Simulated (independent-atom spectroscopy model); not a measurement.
**BaAl₂Si₂O₈: X-ray fluorescence**

Material: BaAl₂Si₂O₈, density 3.165 g/cm³ (from a DFT-relaxed cell). Calculated with the Sherman equation for a thick sample under monochromatic light: primary fluorescence only, ideal detector. Only a fixed set of main lines is modelled (Kα, Kβ; from Sc Lℓ, Lη, Lα, Lβ1-4,6,15, Lγ1-3; from Gd Mα and Mβ, which are rough), and Siegbahn partners within 80 eV are merged at their weighted mean. Lines under 1 keV or 0.3 % are left out.

Conditions: 8.048 keV photons, incidence 45°, take-off 45° from the surface.

```
energy (keV)  assignment  relative intensity  depth (μm)
       1.487    Al Kα1,2                0.81        0.89
       1.740    Si Kα1,2                 1.6         1.0
       3.954       Ba Lℓ                 3.1         4.9
       4.331       Ba Lη                 1.4         5.7
       4.465    Ba Lα1,2               100.0         6.0
       4.827      Ba Lβ1                61.8         6.8
       4.897    Ba Lβ3,4                20.8         7.0
       4.994      Ba Lβ6                 1.0         7.2
       5.157   Ba Lβ2,15                19.7         7.5
       5.531      Ba Lγ1                 8.2         5.6
       5.804    Ba Lγ2,3                 3.5         5.2
```

The depth is the 1/e sampling depth of each line in this geometry.

No peak is listed for O: its lines are not excited, lie outside the range or fall under the cut.
